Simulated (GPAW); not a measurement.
# MnPd: single point with PBE

MnPd:

```
CELL_PARAMETERS angstrom
2.87700 0.00000 0.00000
0.00000 2.87700 0.00000
0.00000 0.00000 3.58500
ATOMIC_POSITIONS crystal
Pd 0.50000 0.50000 0.50000
Mn 0.00000 0.00000 0.00000
```

| Item | Value |
| --- | --- |
| Program | GPAW 26.7.0 |
| Task | single point |
| Functional | PBE |
| Potentials or basis | GPAW PAW data sets (gpaw-data 1.2.1) |
| Cutoff | 600 eV |
| Basis | pw |
| k mesh | 9 × 9 × 8 |
| Occupations | fermi-dirac, width 0.05 eV |
| Spin | collinear spin, ferromagnetic start |
| Starting moments | [0.0, 5.5] μB |
| Maxiter | 150 |

```json
{
 "Pressure": "3.2 GPa",
 "Band gap on the k mesh": "none (metal or under the smearing width)",
 "Net moment": "4.36 μB per cell",
 "Site moments": "Pd +0.36; Mn +3.80 μB"
}
```

Stress tensor (GPa, compression positive):
```
 4.80  0.00  0.00
 0.00  4.80  0.00
 0.00  0.00 -0.05
```

Levels at points of the mesh, in eV from the Fermi level:
Spin up:
```csv
k point,band 14,band 15,band 16,band 17,band 18,band 19,band 20,band 21,band 22,band 23
"(0.00, 0.00, 0.00)",-2.20,-1.43,-0.77,-0.49,-0.49,3.82,10.43,10.43,10.86,16.40
"(0.00, 0.00, 0.50)",-1.95,-1.95,-1.81,-1.69,-1.56,-1.47,15.19,15.47,15.47,15.86
```
Spin down:
```csv
k point,band 11,band 12,band 13,band 14,band 15,band 16
"(0.00, 0.00, 0.00)",-2.31,-2.31,-1.48,0.64,1.54,2.52
"(0.00, 0.00, 0.50)",-2.20,-2.20,-1.53,-1.35,-0.06,1.55
```

Wall time 2.1 min on 1 thread of Arm Neoverse V2, with other jobs on the host, peak memory 0.22 GiB.
